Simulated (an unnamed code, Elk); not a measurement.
Files that Elk wrote for MgPd, in atomic units. All numbers below come from Elk 11.2.3 with local patches, DFT, PBE, all-electron APW+lo, Dirac cores, scalar-relativistic bands.

```xyz
2
Lattice="3.1600 0.0000 0.0000 0.0000 3.1600 0.0000 0.0000 0.0000 3.1600" Properties=species:S:1:pos:R:3 pbc="T T T"
Mg    0.0000    0.0000    0.0000
Pd    1.5800    1.5800    1.5800
```

The cell is COD entry 1538006, as deposited and not checked against the literature; nothing was relaxed.

Sampling and basis: a Γ-centred 10×10×10 k mesh, Fermi–Dirac smearing of 0.0816 eV, R·Kmax = 8 on the mean sphere radius, lmax = 10, no spin polarisation; local orbitals for empty d or f shells were added to the species files; the unnamed code's LAPW agrees with Elk's plain run of this crystal in finding no gap (where the two part, Elk's levels and gaps are left out).

Spin polarisation is left out, and whether a magnetic state lies lower isn't shown here.

EVALCORE.OUT

```
Species :    1 (Mg), atom :    1
 n =  1, l =  0, k =  1 :   -45.85675631    
Species :    2 (Pd), atom :    1
 n =  1, l =  0, k =  1 :   -887.3396562    
 n =  2, l =  0, k =  1 :   -129.2968552    
 n =  2, l =  1, k =  1 :   -119.9087154    
 n =  2, l =  1, k =  2 :   -114.0505991    
 n =  3, l =  0, k =  1 :   -23.08938096    
 n =  3, l =  1, k =  1 :   -19.38469520    
 n =  3, l =  1, k =  2 :   -18.36346593    
 n =  3, l =  2, k =  2 :   -11.80650879    
 n =  3, l =  2, k =  3 :   -11.60285817
```

LINENGY.OUT

```
Species : 1 (Mg), atom : 1
 APW functions :
  l = 0, energy derivative = 0 :   0.1500000000    
  l = 1, energy derivative = 0 :   0.1500000000    
  l = 2, energy derivative = 0 :   0.1500000000    
  l = 3, energy derivative = 0 :   0.1500000000    
  l = 4, energy derivative = 0 :   0.1500000000    
  l = 5, energy derivative = 0 :   0.1500000000    
  l = 6, energy derivative = 0 :   0.1500000000    
  l = 7, energy derivative = 0 :   0.1500000000    
  l = 8, energy derivative = 0 :   0.1500000000    
  l = 9, energy derivative = 0 :   0.1500000000    
  l = 10, energy derivative = 0 :   0.1500000000    
 local-orbital functions :
  l.o. = 1, l = 0, energy derivative = 0 :   0.1500000000    
  l.o. = 1, l = 0, energy derivative = 1 :   0.1500000000    
  l.o. = 2, l = 1, energy derivative = 0 :   0.1500000000    
  l.o. = 2, l = 1, energy derivative = 1 :   0.1500000000    
  l.o. = 3, l = 0, energy derivative = 0 :   0.1500000000    
  l.o. = 3, l = 0, energy derivative = 0 :   -2.508417966    
  l.o. = 4, l = 1, energy derivative = 0 :   0.1500000000    
  l.o. = 4, l = 1, energy derivative = 0 :   -1.286341123    
  l.o. = 5, l = 2, energy derivative = 0 :   0.3000000000    
  l.o. = 5, l = 2, energy derivative = 1 :   0.3000000000    
  l.o. = 6, l = 1, energy derivative = 0 :   0.1500000000    
  l.o. = 6, l = 1, energy derivative = 1 :   0.1500000000    
  l.o. = 6, l = 1, energy derivative = 2 :   0.1500000000    
  l.o. = 7, l = 2, energy derivative = 0 :   0.3000000000    
  l.o. = 7, l = 2, energy derivative = 1 :   0.3000000000    
  l.o. = 7, l = 2, energy derivative = 2 :   0.3000000000    
Species : 2 (Pd), atom : 1
 APW functions :
  l = 0, energy derivative = 0 :   0.1500000000    
  l = 1, energy derivative = 0 :   0.1500000000    
  l = 2, energy derivative = 0 :   0.1500000000    
  l = 3, energy derivative = 0 :   0.1500000000    
  l = 4, energy derivative = 0 :   0.1500000000    
  l = 5, energy derivative = 0 :   0.1500000000    
  l = 6, energy derivative = 0 :   0.1500000000    
  l = 7, energy derivative = 0 :   0.1500000000    
  l = 8, energy derivative = 0 :   0.1500000000    
  l = 9, energy derivative = 0 :   0.1500000000    
  l = 10, energy derivative = 0 :   0.1500000000    
 local-orbital functions :
  l.o. = 1, l = 0, energy derivative = 0 :   0.1500000000    
  l.o. = 1, l = 0, energy derivative = 1 :   0.1500000000    
  l.o. = 2, l = 1, energy derivative = 0 :   0.1500000000    
  l.o. = 2, l = 1, energy derivative = 1 :   0.1500000000    
  l.o. = 3, l = 2, energy derivative = 0 :   0.1500000000    
  l.o. = 3, l = 2, energy derivative = 1 :   0.1500000000    
  l.o. = 4, l = 0, energy derivative = 0 :   0.1500000000    
  l.o. = 4, l = 0, energy derivative = 0 :   -2.853256540    
  l.o. = 5, l = 1, energy derivative = 0 :   0.1500000000    
  l.o. = 5, l = 1, energy derivative = 0 :   -1.593974568    
  l.o. = 6, l = 2, energy derivative = 0 :   0.1500000000    
  l.o. = 6, l = 2, energy derivative = 0 :   0.1885111376
```

Question: The reference level, the Fermi level, lies at 0.24877 Ha. How far below it, in eV, is the 1s level of the first atom?

Answer: 1254.6 eV.

Wall time of the runs with 2 atoms in the input: unnamed code, 14 s on one thread (processor not recorded). The unnamed code was a development build.
